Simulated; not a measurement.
Runs of the program on YbAs. The structure is cubic, space group Fm-3m (No. 225). The conventional cell has a = 5.698 Å, b = 5.698 Å, c = 5.698 Å, α = 90.00°, β = 90.00°, γ = 90.00°. Around Yb (site symmetry m-3m) lie 6 As at 2.85 Å. As (site symmetry m-3m) has 6 Yb at 2.85 Å as nearest neighbours.

| task | level | spin | cell | k mesh | smearing | points for each segment of the path | gap on the mesh (eV) | pressure (GPa) | moment (μB) |
| --- | --- | --- | --- | --- | --- | --- | --- | --- | --- |
| band structure | PBE | collinear, ferromagnetic start | as given | 8 × 8 × 8 | fermi-dirac 0.05 eV | 14 | none | 3.7 | 0.00 |
| relaxation of cell and atoms | PBE | collinear, ferromagnetic start | relaxed | 8 × 8 × 8 | fermi-dirac 0.05 eV | - | - | 0.0 | 0.00 |
| single point | PBE | collinear, ferromagnetic start | as given | 8 × 8 × 8 | gaussian 0.011 eV | - | none | 3.6 | (a) |
| band structure | LDA | collinear, ferromagnetic start | as given | 8 × 8 × 8 | fermi-dirac 0.05 eV | 14 | none | -2.6 | 0.00 |
| band structure | PBE | non-collinear, ferromagnetic start, SOC | as given | 6 × 6 × 6 | fermi-dirac 0.05 eV | 14 | none | (b) | 0.00 |

Alike in all rows: potentials or basis built-in PAW; cutoff (eV) 420.

**Question.** Estimate the missing entries.

**Answer.** (a) 0.18; (b) 3.2.

Caveats: without U or exact exchange the f levels are misplaced, which can close gaps and shift moments and volumes; spin-orbit coupling is left out, which moves the levels of the heavy elements (some runs); the starting moments weren't kept (some runs); the plane-wave basis is chosen anew once the cell has moved, so the energies of steps on either side of that aren't comparable (some runs); the PAW data sets come from PBE, with cores solved anew for the run's functional, which leaves a small shift of forces and pressure (some runs); the thresholds are loose for stress (some runs).

A k mesh can miss the band edges, and rows without SOC leave out spin-orbit coupling on As, Yb.

A gap of «none» marks a metal or a gap under the smearing width.

Wall time of the runs with 2 atoms in the input: LDA band structure, 14 s; PBE single point, 15 s; PBE band structure, 24 s; PBE cell relaxation, 25 s; PBE band structure with spin-orbit coupling, 74 s. They ran on 2 threads of Intel Xeon Platinum 8488C (Sapphire Rapids). Launch command: `dft run input.yaml --threads 2 --pin off --max-ram 5632MiB --backend cpu --events-out ev --progress --plain --runs-dir out`. Each time covers all that its run computed. The hosts were shared with other jobs. The program was a development build.
